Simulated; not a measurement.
## Na₂WO₄: the gap from level to level

A database entry relaxed whole under r2SCAN at zero pressure (Fd-3m, No. 227):

```yaml
crystal:
  lattice:
    - [0.00000, 4.54474, 4.54474]
    - [4.54474, 0.00000, 4.54474]
    - [4.54474, 4.54474, 0.00000]
  atoms:
    - { symbol: O, position: [0.26166, 0.26166, 0.26166] }
    - { symbol: O, position: [0.28498, 0.73834, 0.73834] }
    - { symbol: O, position: [0.26166, 0.26166, 0.71502] }
    - { symbol: O, position: [0.73834, 0.28498, 0.73834] }
    - { symbol: O, position: [0.71502, 0.26166, 0.26166] }
    - { symbol: O, position: [0.73834, 0.73834, 0.73834] }
    - { symbol: O, position: [0.26166, 0.71502, 0.26166] }
    - { symbol: O, position: [0.73834, 0.73834, 0.28498] }
    - { symbol: W, position: [0.37500, 0.37500, 0.37500] }
    - { symbol: W, position: [0.62500, 0.62500, 0.62500] }
    - { symbol: Na, position: [0.00000, 0.00000, 0.00000] }
    - { symbol: Na, position: [0.50000, 0.00000, 0.00000] }
    - { symbol: Na, position: [0.00000, 0.00000, 0.50000] }
    - { symbol: Na, position: [0.00000, 0.50000, 0.00000] }
```

Single points on this cell with plane-wave PAW DFT (r2SCAN 500 eV, hybrids 420 eV; fermi-dirac occupations of width 0.020 eV; no moments): r2SCAN on a 6×6×6 Γ-centred mesh; r2SCAN with spin-orbit coupling on a 6×6×6 Γ-centred mesh; HSE06 on a 4×4×4 Γ-centred mesh; PBE0 on a 4×4×4 Γ-centred mesh.

Q: What does each level give for gap and charges?

A: The runs give:

```tsv
level	gap (eV), or kind	pressure (GPa)	Bader charge of O (e)	Bader charge of W (e)	Bader charge of Na (e)
r2SCAN	5.71	0.0	-1.18	+2.93	+0.89
r2SCAN with spin-orbit coupling	5.68	-0.2	-1.18	+2.93	+0.89
HSE06	its mesh misses the band edges	-0.5	-1.19	+2.99	+0.89
PBE0	its mesh misses the band edges	-0.6	-1.19	+3.00	+0.89
```

Under r2SCAN the gap is 5.71 eV, over mesh and band path. Spin-orbit coupling moves the r2SCAN gap by -0.03 eV. The charge on W goes from +2.93 to +2.99 e under HSE06.

Caveats: the relaxation kept the start's symmetry; hybrid pressures are good to a few tenths of a GPa; pressure is positive in compression.

Run times: 5 timed runs behind this (inputs of 14 atoms) took 26 s to 4.1 min of wall time each (median 97 s), on 4 threads of Intel Xeon Platinum 8488C (Sapphire Rapids). Launch command: `dft run input.yaml --threads 4 --pin off --max-ram 10240MiB --backend cpu --events-out ev --progress --plain --runs-dir out`. The hosts were shared, so the times are rough. The program was a development build.
